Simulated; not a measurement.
Runs of the program on MnO2. Symmetry: P-3m1, No. 164, trigonal system. Conventional cell: a = 2.857 Å, b = 2.857 Å, c = 4.601 Å, α = 90.00°, β = 90.00°, γ = 120.00°. Mn (site symmetry -3m) is surrounded by 6 O at 1.90 Å. Around O (site symmetry 3m) lie 3 Mn at 1.90 Å. Measurements of this composition are mostly on another form, of space group No. 136.

| task | level | cell | k mesh | cutoff (eV) | smearing | points for each segment of the path | mesh quality | gap on the mesh (eV) | pressure (GPa) | moment (μB) | relaxed volume (Å³/atom) | largest force (eV/Å) |
| --- | --- | --- | --- | --- | --- | --- | --- | --- | --- | --- | --- | --- |
| single point | PBEsol | as given | 11 × 11 × 6 | 420 | gaussian 0.1 eV | - | not flagged | 0.73 | -2.2 | 3.00 | - | 0.16 |
| band structure | LDA | as given | 11 × 11 × 6 | 420 | fermi-dirac 0.05 eV | 14 | not flagged | 0.44 | -8.9 | 3.00 | - | 0.55 |
| band structure | PBEsol | as given | 11 × 11 × 6 | 420 | fermi-dirac 0.05 eV | 14 | not flagged | 0.73 | -2.2 | 3.00 | - | 0.16 |
| relaxation of cell and atoms | PBEsol | relaxed | 11 × 11 × 6 | 420 | fermi-dirac 0.05 eV | - | not flagged | (b) | 0.0 | 3.00 | (c) | - |
| band structure | PBE0 | as given | 8 × 8 × 4 | 420 | fermi-dirac 0.05 eV | 4 | not flagged | 4.26 | - | 3.00 | - | 0.45 |
| relaxation of cell and atoms | PBE0 | relaxed | 6 × 6 × 4 | 420 | fermi-dirac 0.05 eV | - | coarse | 4.67 | - | 3.00 | 12.61 | - |
| relaxation of cell and atoms | LDA | relaxed | 11 × 11 × 6 | 420 | fermi-dirac 0.05 eV | - | not flagged | 0.25 | 0.0 | 3.00 | 10.01 | - |
| phonons | PBEsol | as given | 8 × 8 × 5 | 420 | gaussian 0.01 eV | - | not flagged | 0.73 | - | 3.00 | - | - |
| band structure | PBE0 | as given | 6 × 6 × 4 | 420 | fermi-dirac 0.05 eV | 4 | coarse | 4.29 | - | 3.00 | - | 0.45 |
| band structure | HSE06 | as given | 8 × 8 × 4 | 420 | fermi-dirac 0.05 eV | 4 | not flagged | 3.50 | - | 3.00 | - | 0.44 |
| relaxation of cell and atoms | BLYP+D4 | relaxed | 11 × 11 × 6 | 420 | fermi-dirac 0.05 eV | - | not flagged | 0.75 | 0.0 | 3.00 | (a) | - |

Alike in all rows: potentials or basis built-in PAW; spin collinear, ferromagnetic start.

Problem. Fill in the values left out.

Solution. (a) 10.47; (b) 0.77; (c) 11.75.

Caveats: some runs use coarse meshes; a cell with one magnetic atom can't hold antiferromagnetic order, which such compounds often take; the PAW data sets come from PBE, with cores solved anew for the run's functional, which leaves a small shift of forces and pressure; odd divisions of the mesh miss points on the zone boundary, where band edges often lie, so the gap on the mesh can be too wide (some runs); the plane-wave basis is chosen anew once the cell has moved, so the energies of steps on either side of that aren't comparable (some runs); the magnetic or orbital state may not be the lowest (some runs); the volume moved by over 15 % (some runs); the potentials were made for another functional, which shifts forces and pressure (some runs).

A k mesh can miss the band edges.

Not every run made on this cell is shown here.

Timing: 11 timed runs behind this took 7.3 s to 35 min of wall time each (median 75 s), on 1 to 2 threads of various AMD EPYC and Intel Xeon processors, plus one NVIDIA H100 GPU for 2 of the runs. Of these: PBEsol single point (3 atoms), 7.3 s on one thread; PBEsol band structure (3 atoms), 10 s on one thread; LDA cell relaxation (3 atoms), 58 s on one thread; HSE06 band structure (3 atoms), 75 s on one NVIDIA H100 GPU, with 2 threads; PBEsol phonon run, 2 min on one thread; PBE0 cell relaxation (3 atoms), 35 min on 2 threads. Launch command of the longest: `dft run input.yaml --threads 2 --pin off --max-ram 5632MiB --backend cpu --events-out ev --progress --plain --runs-dir out`. The times give a sense of scale, and aren't a controlled comparison. The hosts were shared, so the times are rough. The program was a development build.
